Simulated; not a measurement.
CHF3 on a (111) slab of Rh (Fm-3m (No. 225)), 3 planes, outer planes Rh (top) and Rh (bottom), 1 a cell of 24.9 Å², relaxed and still whole (its atoms last):

```
CELL_PARAMETERS angstrom
5.36480 0.00000 0.00000
-2.68240 4.64605 0.00000
0.00000 0.00000 23.95024
ATOMIC_POSITIONS crystal
Rh 0.33333 0.16667 0.33403
Rh 0.33333 0.66667 0.33403
Rh 0.83333 0.16667 0.33403
Rh 0.83333 0.66667 0.33403
Rh 0.66659 0.33326 0.42391
Rh 0.66654 0.83326 0.42375
Rh 0.16649 0.33326 0.42387
Rh 0.16658 0.83319 0.42388
Rh 0.99974 0.49993 0.51375
Rh 0.99952 0.99953 0.51374
Rh 0.50002 0.50011 0.51376
Rh 0.49999 0.99975 0.51352
F 0.43473 0.43611 0.64962
C 0.34727 0.15617 0.66072
F 0.06015 0.99989 0.65100
F 0.39491 0.13255 0.71494
H 0.46279 0.08068 0.63376
```

All numbers below come from DFT PBE+D3(BJ), scalar-relativistic, plane waves, PAW. Settings: cutoff 420 eV, Γ-centred mesh 4×4×1 on the computed 17-atom cell, Gaussian smearing of 0.10 eV; no spin polarisation. The cell repeats along c with a dipole correction in the vacuum.

It binds with 0.27 eV a molecule against the clean slab and the free molecule (no zero-point or thermal terms); its shortest contact is H–Rh 2.93 Å. Take first-order desorption with no barrier to adsorption, no reaction on the face and an assumed prefactor of 10^13 s⁻¹.

(1) How long does a molecule stay at 473 K?

(2) Where does its peak lie in a desorption experiment heated at 2 K/s?

(3) Is this physisorption or chemisorption?

Spin polarisation was left out, and a magnetic state may lie lower.

## Answers

(1) τ = ν⁻¹·exp(E/k_BT) with k_BT = 0.0408 eV: E/k_BT = 6.6, so τ ≈ 8×10^-11 s. At about one hit a site a second (10⁻⁶ mbar) the coverage is near τ × 1 s⁻¹, so a layer needs more than atmospheric pressure.

(2) The peak obeys E/(k_B·T_p²) = (ν/β)·exp(−E/k_BT_p). Solving gives T_p ≈ 103 K (E/k_BT_p = 30.5). An error of 0.1 eV in E moves it by about 38 K, and larger molecules have larger prefactors, which lowers it.

(3) The tightest contact, F–Rh 3.27 Å, is 1.64 times the sum of covalent radii, and deformation and lateral interaction add up to -0.04 eV; about 0.02 e cross the plane between them. This is physisorption.

Wall-clock times, where recorded: PBE+D3(BJ) cell relaxation, 2.8 s; PBE+D3(BJ) single point (3 runs, 5 to 17 atoms), 3.4 to 29 s each; PBE+D3(BJ) relaxation (4 runs, 5 to 17 atoms), 15 s to 35 min each. They ran on 4 threads of various Arm Neoverse and Intel Xeon processors. Launch command of the longest: `dft run input.yaml --threads 4 --pin off --max-ram 10240MiB --backend cpu --events-out ev --progress --plain --runs-dir out`. This isn't a like-for-like benchmark. The hosts were shared, so the times are rough. The program was a development build.
